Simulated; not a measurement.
How much do the gradients of Ta2O5 depend on the method?

Cell: a COD entry, its atoms then relaxed with PBE in this cell.

Space group Pccm (No. 49); a = 3.6770, b = 6.2170, c = 7.7940 Å.

| site | Wyckoff | site symmetry | x | y | z |
| --- | --- | --- | --- | --- | --- |
| Ta1 | 2b | ..2/m | 0.5000 | 0.5000 | 0.5000 |
| Ta3 | 2a | ..2/m | 0.0000 | 0.0000 | 0.5000 |
| O5 | 4q | ..m | 0.9986 | 0.6780 | 0.5000 |
| O9 | 2h | 222 | 0.5000 | 0.5000 | 0.7500 |
| O11 | 2d | ..2/m | 0.5000 | 0.0000 | 0.5000 |
| O13 | 2e | 222 | 0.0000 | 0.0000 | 0.7500 |

One atom of each set is listed.

First run. Level of theory: DFT, PBE, plane waves and PAW, scalar-relativistic, 420 eV cutoff, Γ-centred 7×4×3 k-points, Fermi–Dirac smearing 0.02 eV.

```json
{"site": "Ta1", "V_zz (10²¹ V/m²)": "72.4", "η": "0.74"}
{"site": "Ta3", "V_zz (10²¹ V/m²)": "47.9", "η": "0.96"}
{"site": "O5", "V_zz (10²¹ V/m²)": "6.30", "η": "0.53"}
{"site": "O9", "V_zz (10²¹ V/m²)": "-2.66", "η": "0.76"}
{"site": "O11", "V_zz (10²¹ V/m²)": "6.99", "η": "0.05"}
{"site": "O13", "V_zz (10²¹ V/m²)": "-2.36", "η": "0.22"}
```

Second run. The same atoms and settings, except that the functional is r2SCAN and the cutoff is 500 eV.

(1) What does the second run give?

## Answers

(1) 

```tsv
site	V_zz	η	change of V_zz
Ta1	72.6	0.73	+0.18
Ta3	47.1	0.99	-0.81
O5	6.65	0.51	+0.35
O9	-2.99	0.62	-0.33
O11	6.96	0.02	-0.03
O13	-2.49	0.12	-0.13
```

The largest change of V_zz is on Ta3, from 47.9 to 47.1. In per cent, |V_zz| changes by -2 to 0 on Ta, 0 to +12 on O (all sites that start above 0.5).

This high-symmetry form of Ta2O5 is unstable when cold, to bending of the straight metal–oxygen–metal chains of this idealised model. The symmetry of the cell holds that distortion back, wholly or in part, and it would change the field gradients, the more the larger the distortion. Without spin–orbit coupling the gradients at and beside Ta can be off by some per cent, at some sites by more. With these PAW files V_zz is typically within 2 to 3 % of all-electron values, but misses above 10 % occur on Ta.
For the first run: At this cell the PBE pressure is 8 GPa (principal stresses up to 16 GPa in size), so it isn't the equilibrium cell of PBE. The entry's cell may itself be off. With a gap of 0.4 eV on this mesh, the gradients can still move by some per cent as the k-mesh gets denser.
For the second run: At this cell the r2SCAN pressure is 2.6 GPa (principal stresses up to 12 GPa in size), so it isn't the equilibrium cell of r2SCAN. The entry's cell may itself be off.

Run times: of two timed runs behind this (inputs of 14 atoms), the shorter needed 15 s of wall time and the longer 17 s, on 4 threads of Arm Neoverse V1. Launch command: `dft run input.yaml --threads 4 --pin off --max-ram 8192MiB --backend cpu --events-out ev --progress --plain --runs-dir out`. The hosts were shared with other jobs. The program was a development build.
